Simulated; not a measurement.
6 insulators and semiconductors (one withheld from the table), relaxed with r2SCAN and computed, in order of their electronic dielectric constant. Computed values for non-magnetic cells; some structures come from databases, others from prototypes and may be hypothetical.

| solid | mean ε∞, r2SCAN | gap, r2SCAN (eV) | gap, HSE06 (eV) | gap, PBE0 (eV) | PBE0 − HSE06 (eV) |
| --- | --- | --- | --- | --- | --- |
| Li2CO3 (C2/c) | 2.3 | 5.84 | 7.20 | 7.99 | +0.79 |
| BN (4H polytype) | 4.5 | 6.08 | 6.91 | 7.68 | +0.77 |
| BaTe (rocksalt) | 5.3 | 2.00 | 2.35 | 3.00 | +0.65 |
| MgSiP2 (I-42d) | 7.7 | 1.62 | 2.00 | 2.67 | +0.67 |
| BAs (zincblende) | 9.3 | 1.37 | 1.83 | 2.51 | +0.68 |

**Question.** CuI (zincblende) has a = 6.024 Å and an r2SCAN gap of 1.67 eV. Estimate its row.

**Answer.**
```json
{"solid": "CuI (zincblende)", "mean ε∞, r2SCAN": "5.7", "gap, r2SCAN (eV)": "1.67", "gap, HSE06 (eV)": "2.67", "gap, PBE0 (eV)": "3.33", "PBE0 − HSE06 (eV)": "+0.66"}
```

HSE06 opens the r2SCAN gap by 0.34 to 1.36 eV; the correlation with 1/ε∞ is 0.83, and six solids can't settle a trend.

No spin-orbit coupling is included; it can move band edges with weight on the heavy atoms by tenths of an eV.

The meshes of the hybrids are coarse, so their gaps aren't converged to the digits shown.

For a response run the program warns that the ground state's bands aren't all converged, so ε∞ carries an extra error.

Run times: 45 timed runs behind this (inputs of 2 to 12 atoms) needed 0.91 s to 5.6 min of wall time each (median 16 s), on 2 to 4 threads of various AMD EPYC, Arm Neoverse and Intel Xeon processors, plus one NVIDIA H100 GPU for 9 of the runs. The hosts were shared, and the program was a development build.
